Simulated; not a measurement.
# SnS2 (Berndtite-2T) (P-3m1): further runs, part 2 of 2

Earlier steps stand in the parts before.

**5. Projected density of states, exchange-only PBE+d4, collinear spin, ferromagnetic start (atoms moved at random, drawn with an rms of 0.1 Å)**

The input, run.py:

```python
import json

import ase.io
import numpy as np

import dft as az

atoms = ase.io.read("SnS2.xyz")
atoms.set_initial_magnetic_moments([0.5, 0.0, 0.0])

calculation = (
    az.Crystal.from_ase(atoms)
    .calculation()
    .kpoints(7, 7, 4)
    .functional(exchange="pbe", correlation="none", dispersion="d4")
    .pseudopotentials(kind="nc", source="spms")
    .spin("collinear")
    .scf(extra_bands=7, lower_state_search="standard")
    .occupations(method="fermi_dirac", width=0.15)
    .eigensolver(kind="davidson")
    .density_of_states(energy_step=0.05, projected=True, nscf_kmesh=(11, 11, 6))
    .forces()
    .stress()
    .band_table(publish=True)
)
outcome = calculation.run(threads=2, events_out="events.jsonl")

report = outcome.report
for line in open("events.jsonl"):
    event = json.loads(line)
    if event["event"] == "scf_iter":
        d = event["data"]
        print(f"SCF {d['iter']:3d}  HF = {d['harris_foulkes_ev']:.6f} eV  dr2 = {d['dr2_ev']:.2e} eV")
    elif event["event"] in ("relax_step", "md_step"):
        d = event["data"]
        print(f"{event['event']} {d['step']:3d}  E = {d['lagrangian_ev']:.6f} eV")
np.set_printoptions(precision=5, suppress=True, linewidth=110)
print("converged:", report["converged"], "after", report["n_iterations"], "iterations")
print(f"free energy {report['free_energy_ev']:.6f} eV, Fermi level {report['fermi_energy_ev']:.4f} eV")
for key in ("band_edges_ev", "magnetization_mub", "site_moments_mub", "site_moments_nc_mub", "forces_ev_ang",
                "stress_gpa"):
    if report.get(key) is not None:
        print(key, np.array(report[key]), sep="\n")
```

The input, SnS2.xyz:

```xyz
3
Lattice="3.6390000000 0.0000000000 0.0000000000 -1.8195000000 3.1514664444 0.0000000000 0.0000000000 0.0000000000 5.8680000000" Properties=species:S:1:pos:R:3 pbc="T T T"
Sn     0.0389627730     -0.0476627785      0.0120059280
S      1.8536611125      1.0159413891      4.3985295720
S     -0.0777818055      2.0233517586      1.4210242200
```

Potentials or basis: SPMS NC.

Launch:

```sh
python run.py
```

Output:

```text
DeckWarning: basis.ecutwfc = 544.22772491976 eV, auto-derived from the records' recommended cutoffs: set by S (normal level)
DeckWarning: the engine holds no damping parameters fitted to this dispersion correction and functional, so the run takes those fitted to pbe (hamiltonian.dispersion, under Limitations)
PlacementWarning: RAYON_NUM_THREADS=2 ignored (pool sized by the plan → 2); use plan(threads=…)
RunWarning: the starting moments were not kept: the SCF closed with an absolute magnetisation of 4.0e-6 μB, where they sum to 0.5 μB in size (1 site). That is at most 0.1 of that sum. Measured as dr2_m measures the in/out step, that magnetisation stands 2.0e-12 eV from none, at or under the dr2_threshold of 1.0e-7 eV: it is no larger than a step whose dr2_m would equal this threshold. The system may hold no moment; this SCF show [...]
SCF   1  HF = -2474.220453 eV  dr2 = 1.15e+00 eV
SCF   2  HF = -2474.029445 eV  dr2 = 4.53e-01 eV
SCF   3  HF = -2473.955393 eV  dr2 = 3.35e-02 eV
SCF   4  HF = -2473.964801 eV  dr2 = 5.46e-03 eV
SCF   5  HF = -2473.969466 eV  dr2 = 9.43e-04 eV
SCF   6  HF = -2473.970712 eV  dr2 = 5.87e-05 eV
SCF   7  HF = -2473.971422 eV  dr2 = 2.71e-05 eV
SCF   8  HF = -2473.971767 eV  dr2 = 1.16e-05 eV
SCF   9  HF = -2473.972160 eV  dr2 = 1.18e-06 eV
SCF  10  HF = -2473.972164 eV  dr2 = 1.63e-07 eV
SCF  11  HF = -2473.972165 eV  dr2 = 5.11e-08 eV
SCF  12  HF = -2473.972165 eV  dr2 = 7.14e-09 eV
SCF  13  HF = -2473.972165 eV  dr2 = 6.62e-11 eV
SCF  14  HF = -2473.972165 eV  dr2 = 2.25e-12 eV
converged: True after 14 iterations
free energy -2473.972165 eV, Fermi level 9.5756 eV
magnetization_mub
-8.12554468154758e-09
site_moments_mub
[ 0. -0.  0.]
forces_ev_ang
[[-0.52593 -0.00182 -0.79006]
 [-0.11308 -0.10653 -0.96582]
 [ 0.639    0.10835  1.75588]]
stress_gpa
[[14.6855  -0.7151   2.15774]
 [-0.7151  15.04256  0.57989]
 [ 2.15774  0.57989 12.93169]]
```

Wall time 81 s (2 threads of Arm Neoverse V2, shared host); peak memory 0.9 GiB.

Results:

```yaml
Free_energy: -2473.9722 eV
Pressure: 14.2 GPa
Largest_force: 1.872 eV/Å
Band_gap_on_the_k_mesh: 1.43 eV, indirect (least direct gap 1.94 eV)
Net_moment: 0.00 μB per cell
Absolute_moment: 0.00 μB per cell
```

Forces in eV/Å, atoms in the order of the input:
```
Sn  -0.526 -0.002 -0.790
S   -0.113 -0.107 -0.966
S    0.639  0.108  1.756
```

Levels at points of the mesh, in eV from the valence-band top:
Spin up:
| k point | band 9 | band 10 | band 11 | band 12 | band 13 | band 14 | band 15 | band 16 | band 17 | band 18 |
| --- | --- | --- | --- | --- | --- | --- | --- | --- | --- | --- |
| (0.00, 0.00, 0.00) | -1.04 | -0.56 | -0.42 | -0.31 | 0.00 | 1.94 | 3.75 | 5.20 | 5.65 | 9.01 |
| (0.00, 0.00, -0.50) | -1.91 | -1.07 | -0.65 | -0.28 | -0.23 | 3.00 | 3.85 | 4.98 | 5.36 | 8.93 |
Spin down:
```tsv
k point	band 11	band 12	band 13	band 14	band 15	band 16
(0.00, 0.00, 0.00)	-0.42	-0.31	0.00	1.94	3.75	5.20
(0.00, 0.00, -0.50)	-0.65	-0.28	-0.23	3.00	3.85	4.98
```

States per cell in windows of 0.5 eV (zero at the valence-band top; states under -8 eV left out):
| from (eV) | up | down | S 3p up | S 3p down | Sn 5p up | Sn 5p down | Sn 5s up | Sn 5s down |
| --- | --- | --- | --- | --- | --- | --- | --- | --- |
| -8.0 | 0.00 | 0.00 | 0.00 | 0.00 | 0.00 | 0.00 | 0.00 | 0.00 |
| -7.5 | 0.17 | 0.17 | 0.07 | 0.07 | 0.00 | 0.00 | 0.09 | 0.09 |
| -7.0 | 0.30 | 0.30 | 0.12 | 0.12 | 0.00 | 0.00 | 0.14 | 0.14 |
| -6.5 | 0.18 | 0.18 | 0.07 | 0.07 | 0.00 | 0.00 | 0.08 | 0.08 |
| -6.0 | 0.16 | 0.16 | 0.06 | 0.06 | 0.00 | 0.00 | 0.06 | 0.06 |
| -5.5 | 0.15 | 0.15 | 0.07 | 0.07 | 0.00 | 0.00 | 0.04 | 0.04 |
| -5.0 | 0.10 | 0.10 | 0.05 | 0.05 | 0.02 | 0.02 | 0.01 | 0.01 |
| -4.5 | 0.42 | 0.42 | 0.27 | 0.27 | 0.13 | 0.13 | 0.00 | 0.00 |
| -4.0 | 0.32 | 0.32 | 0.21 | 0.21 | 0.08 | 0.08 | 0.00 | 0.00 |
| -3.5 | 0.40 | 0.40 | 0.27 | 0.27 | 0.09 | 0.09 | 0.00 | 0.00 |
| -3.0 | 0.57 | 0.57 | 0.42 | 0.42 | 0.12 | 0.12 | 0.01 | 0.01 |
| -2.5 | 0.57 | 0.57 | 0.44 | 0.44 | 0.10 | 0.10 | 0.00 | 0.00 |
| -2.0 | 0.39 | 0.39 | 0.32 | 0.32 | 0.06 | 0.06 | 0.00 | 0.00 |
| -1.5 | 0.49 | 0.49 | 0.44 | 0.44 | 0.03 | 0.03 | 0.00 | 0.00 |
| -1.0 | 0.83 | 0.83 | 0.78 | 0.78 | 0.03 | 0.03 | 0.00 | 0.00 |
| -0.5 | 0.95 | 0.95 | 0.92 | 0.92 | 0.01 | 0.01 | 0.00 | 0.00 |
| 0.0 | 0.01 | 0.01 | 0.01 | 0.01 | 0.00 | 0.00 | 0.00 | 0.00 |
| 0.5 | 0.00 | 0.00 | 0.00 | 0.00 | 0.00 | 0.00 | 0.00 | 0.00 |
| 1.0 | 0.00 | 0.00 | 0.00 | 0.00 | 0.00 | 0.00 | 0.00 | 0.00 |
| 1.5 | 0.14 | 0.14 | 0.07 | 0.07 | 0.00 | 0.00 | 0.05 | 0.05 |
| 2.0 | 0.36 | 0.36 | 0.20 | 0.20 | 0.01 | 0.01 | 0.13 | 0.13 |
| 2.5 | 0.47 | 0.47 | 0.25 | 0.25 | 0.02 | 0.02 | 0.18 | 0.18 |
| 3.0 | 0.03 | 0.03 | 0.01 | 0.01 | 0.00 | 0.00 | 0.01 | 0.01 |
| 3.5 | 0.00 | 0.00 | 0.00 | 0.00 | 0.00 | 0.00 | 0.00 | 0.00 |
| 4.0 | 0.05 | 0.05 | 0.00 | 0.00 | 0.03 | 0.03 | 0.00 | 0.00 |
| 4.5 | 0.24 | 0.24 | 0.04 | 0.04 | 0.14 | 0.14 | 0.00 | 0.00 |
| 5.0 | 0.51 | 0.51 | 0.10 | 0.10 | 0.29 | 0.29 | 0.00 | 0.00 |
| 5.5 | 0.42 | 0.42 | 0.10 | 0.10 | 0.24 | 0.24 | 0.00 | 0.00 |
| 6.0 | 0.85 | 0.85 | 0.20 | 0.20 | 0.39 | 0.39 | 0.00 | 0.00 |
| 6.5 | 0.69 | 0.69 | 0.16 | 0.16 | 0.27 | 0.27 | 0.00 | 0.00 |
| 7.0 | 0.66 | 0.66 | 0.12 | 0.12 | 0.16 | 0.16 | 0.00 | 0.00 |
| 7.5 | 0.45 | 0.45 | 0.05 | 0.05 | 0.07 | 0.07 | 0.00 | 0.00 |

Caveat: the potentials were made for another functional, which shifts forces and pressure; odd divisions of the mesh miss points on the zone boundary, where band edges often lie, so the gap on the mesh can be too wide; spin-orbit coupling is left out, which moves the levels of the heavy elements; the dispersion damping was fitted for another functional or another form of the correction; the starting moments weren't kept.

**6. The runs side by side**

| task | level | potentials or basis | spin | cell | k mesh | cutoff (eV) | smearing | broadening | other keys | gap on the mesh (eV) |
| --- | --- | --- | --- | --- | --- | --- | --- | --- | --- | --- |
| optical spectrum | PBE+D3(BJ) | built-in PAW | off | as given | 8 × 8 × 5 | 420 | cold 0.01 eV | 0.2 eV | - | 1.46 |
| Wannier functions | PBEsol+D3(BJ) | SPMS NC | off | as given | 8 × 8 × 5 | 544 | tetrahedron | - | - | 1.35 |
| projected density of states | exchange-only PBE+d4 | SPMS NC | collinear, ferromagnetic start | atoms moved at random, drawn with an rms of 0.1 Å | 7 × 7 × 4 | 544 | fermi-dirac 0.15 eV | - | scf.eigensolver.kind = davidson; hamiltonian.dispersion = d4; … | 1.43 |

Caveats: odd divisions of the mesh miss points on the zone boundary, where band edges often lie, so the gap on the mesh can be too wide; spin-orbit coupling is left out, which moves the levels of the heavy elements; spectra need much finer meshes, so this one isn't converged (some runs); independent-particle spectra lack excitons (some runs); some levels weren't fully converged (some runs); the potentials were made for another functional, which shifts forces and pressure (some runs); the dispersion damping was fitted for another functional or another form of the correction (some runs).

Total energies depend on the potentials used, so only differences within one code and one set of settings carry meaning.
